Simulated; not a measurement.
**YbH4N2: ¹⁴N nuclear quadrupole resonance**

Cell: a Materials Project structure (computed, not necessarily an observed phase), taken as it stands.

```cif
data_YbH4N2
_symmetry_space_group_name_H-M 'I4_1/amd:1'
_symmetry_Int_Tables_number 141
_cell_length_a 5.1130
_cell_length_b 5.1130
_cell_length_c 10.1365
_cell_angle_alpha 90.000
_cell_angle_beta 90.000
_cell_angle_gamma 90.000
loop_
_atom_site_label
_atom_site_type_symbol
_atom_site_symmetry_multiplicity
_atom_site_Wyckoff_symbol
_atom_site_fract_x
_atom_site_fract_y
_atom_site_fract_z
Yb Yb 4 a 0.0000 0.5000 0.2500
H H 16 h 0.0000 0.3427 0.5534
N N 8 e 0.0000 0.5000 0.4904
```

One atom of each set is listed; the run and its k-mesh use a cell of 14 atoms with edges of 6.23, 6.23, 6.23 Å.

Method: Kohn–Sham DFT, PBE, plane waves and PAW, scalar-relativistic, 420 eV cutoff, Γ-centred 9×9×9 k-points, Fermi–Dirac smearing 0.05 eV.

¹⁴N: I = 1, Q = 20.44 mb (year-2017 value). Static lattice, zero field.

Problem. The simulated lines lie at 1.41, 1.74, 3.15 MHz. What are |C_Q|, η and |V_zz| at N?

Solution. For I = 1 the lines are ν± = (3/4)|C_Q|(1 ± η/3) and ν₀ = |C_Q|η/2. Here |C_Q| = 3.26 MHz, η = 0.87 and |V_zz| = 6.60 × 10²¹ V/m². The calculation gives V_zz negative; the lines don't show the sign. The site has 2 H at 1.03 Å, angle 103°; also 3 Yb at 2.44–2.56 Å.

The largest force is 0.3 eV/Å, so the atoms aren't at the calculated equilibrium and relaxing them would move these values. The run finds no gap above 0.1 eV (a metal, or nearly one), so the gradients can move by 10 % or more with the k-mesh. Semilocal functionals can leave a metal where correlation in the d or f shell opens a gap in the real compound, and that would change the values at and beside Yb.

Timing: the run behind this (14 atoms in its input) needed 26 s of wall time on one thread of Intel Xeon 6975P-C (Granite Rapids). The command was `dft run input.yaml --threads 1 --pin off --max-ram 2560MiB --backend cpu --events-out ev --progress --plain --runs-dir out`. The host was shared, so the time is rough. The program was a development build.
